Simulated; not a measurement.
Input of a run:

input.yaml

```yaml
crystal:
  lattice: { a: 5.6608, b: 5.6608, c: 5.6608, alpha: 90.0, beta: 90.0, gamma: 90.0 }
  space_group: 216
  reduce_to_primitive: true
  atoms:
    - { symbol: As, wyckoff: "4c", position: [0.25, 0.25, 0.25] }
    - { symbol: Al, wyckoff: "4a", position: [0.0, 0.0, 0.0] }
hamiltonian:
  xc: r2scanh
  pseudopotentials: { kind: nc }
  dispersion: d3bj
kpoints:
  mp_grid: { grid: [5, 5, 5] }
scf:
  occupations: { method: fermi_dirac, width: 0.025 }
output:
  forces: true
  stress: true
  eigenvalues: true
  write_density: true
  write_potential: true
  elf: true
  volumetric_format: npy
```

Potentials or basis: PseudoDojo standard (PBE files).

The run is started by

```console
$ dft run input.yaml --threads 1 --pin off --max-ram 2560MiB --backend cpu --events-out ev --progress --plain --runs-dir out
```

Task: Predict the band gap on the k mesh.

Result: 2.55 eV, indirect (least direct gap 2.89 eV).

Task: Estimate the pressure.

Result: -1.6 GPa.

Caveat: odd divisions of the mesh miss points on the zone boundary, where band edges often lie, so the gap on the mesh can be too wide; the potentials were made for another functional, which shifts forces and pressure; the dispersion damping was fitted for another functional or another form of the correction; the thresholds are loose for stress. A k mesh can miss the band edges.

The run behind this (2 atoms in its input) took 2.2 min of wall time on one thread of Arm Neoverse V1, with a peak memory of 1.7 GiB. The host was shared, so the time is rough. The program was a development build.
